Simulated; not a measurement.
The system is YbNi2B2C.

```
Yb Ni C B
1.0
    -1.79269    1.79269    5.00922
     1.79269   -1.79269    5.00922
     1.79269    1.79269   -5.00922
Yb Ni C B
1 2 1 2
Cartesian
  0.0000 0.0000 0.0000
  1.7927 0.0000 2.5046
  0.0000 1.7927 2.5046
  0.0000 0.0000 5.0092
  0.0000 0.0000 6.4721
  0.0000 0.0000 3.5463
```

The cell is a database's computed one.

* Program: an electronic-structure code
* Task: single point
* Functional: PBEsol
* Potentials or basis: built-in PAW
* Cutoff: 420 eV (not typed: the program's choice for these potentials)
* k mesh: 10 × 10 × 10
* Occupations: fermi-dirac, width 0.05 eV
* Spin: collinear spin, ferromagnetic start
* Starting moments: [1.0, 1.0, 1.0, 0.0, 0.0, 0.0] μB

On this cell: pressure -4.7 GPa; largest force 0.608 eV/Å; net moment 0.00 μB per cell; band gap on the k mesh none (metal or under the smearing width).

The same run follows on a disturbed copy (atoms moved at random, drawn with an rms of 0.05 Å):

```
Yb Ni C B
1.0
    -1.79269    1.79269    5.00922
     1.79269   -1.79269    5.00922
     1.79269    1.79269   -5.00922
Yb Ni C B
1 2 1 2
Cartesian
  -0.0054 -0.0349 0.0137
  1.7656 0.0092 2.5125
  -0.0055 1.8490 2.4557
  0.0481 0.0303 5.0246
  0.0003 -0.0301 6.4571
  -0.0033 0.0410 3.4778
```

Question: What does the disturbed cell give?

Answer: The energy (extrapolated to zero smearing) moves by +20.2 meV/atom; pressure -4.9 GPa; largest force 2.714 eV/Å; net moment 0.00 μB per cell; band gap on the k mesh none (metal or under the smearing width).

Forces in eV/Å, atoms in the order of the input:
```
Yb   0.226  0.382 -0.235
Ni   0.330  0.110 -0.126
Ni  -0.046 -0.487  0.372
C   -0.350 -0.241 -2.681
B   -0.087  0.282  1.290
B   -0.074 -0.046  1.381
```

Stress tensor (GPa, compression positive):
```
-6.40  0.29 -0.62
 0.29 -7.56 -0.58
-0.62 -0.58 -0.84
```

Caveats: spin-orbit coupling is left out, which moves the levels of the heavy elements; without U or exact exchange the f levels are misplaced, which can close gaps and shift moments and volumes; the PAW data sets come from PBE, with cores solved anew for the run's functional, which leaves a small shift of forces and pressure; the starting moments weren't kept.

Time and hardware: of two timed runs behind this (PBEsol single point; inputs of 6 atoms), the shorter took 39 s of wall time and the longer 6 min, on one thread of Intel Xeon at 2.3 GHz. Launch command: `dft run input.yaml --threads 1 --pin off --max-ram 3584MiB --backend cpu --events-out ev --progress --plain --runs-dir out`. The hosts were shared with other jobs. The program was a development build.
